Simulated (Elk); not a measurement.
BAs under changes of volume

One of the cells (13.626 Å³/atom); the others are scaled copies at fixed shape and fractional positions:

```xyz
2
Lattice="0.0000 2.3885 2.3885 2.3885 0.0000 2.3885 2.3885 2.3885 0.0000" Properties=species:S:1:pos:R:3 pbc="T T T"
As    3.5827    3.5827    3.5827
B     0.0000    0.0000    0.0000
```

* Program: Elk 11.2.3 (patched build)
* Functional: LDA
* Potentials or basis: APW+lo converged
* rgkmax: 10
* k mesh: 10 × 10 × 10
* Occupations: fermi-dirac, width 0.05 eV
* Spin: no spin polarisation

```tsv
volume (Å³/atom)	energy over the lowest point (meV/atom)	gap on the mesh (eV)
12.809	6.80	1.08
13.081	0.65	1.10
13.354	0.00	1.11
13.626	?	?
13.899	13.06	1.15
14.171	25.83	1.16
14.444	42.22	1.18
```

What does the run at 13.626 Å³/atom give?

Energy over the lowest point 4.30 meV/atom; gap on the mesh 1.13 eV.

Worked out: A Birch-Murnaghan fit of order 3 (a polynomial in V^(-2/3)) to the other rows has its minimum at 13.25 Å³/atom with B0 = V·E''(V) = 147 GPa and B' = 4.2. It gives 4.29 meV/atom at 13.626 Å³/atom, against the run's 4.30. A straight line through the other rows of the gap, of slope 0.821 eV per unit of ln V, gives 1.13 eV, against the run's 1.13.

Energies are extrapolated to zero smearing.

Caveats: some core charge leaks from the spheres.

A mesh can miss the band edges. Spin-orbit coupling on As is left out.

Timing: 7 timed runs behind this (LDA equation of state; inputs of 2 atoms) took 74 to 91 s of wall time each (median 82 s), on 4 threads of Intel Xeon Platinum 8488C (Sapphire Rapids). Launch command: `OMP_NUM_THREADS=4 elk`. The hosts were shared with other jobs, which can slow a run.
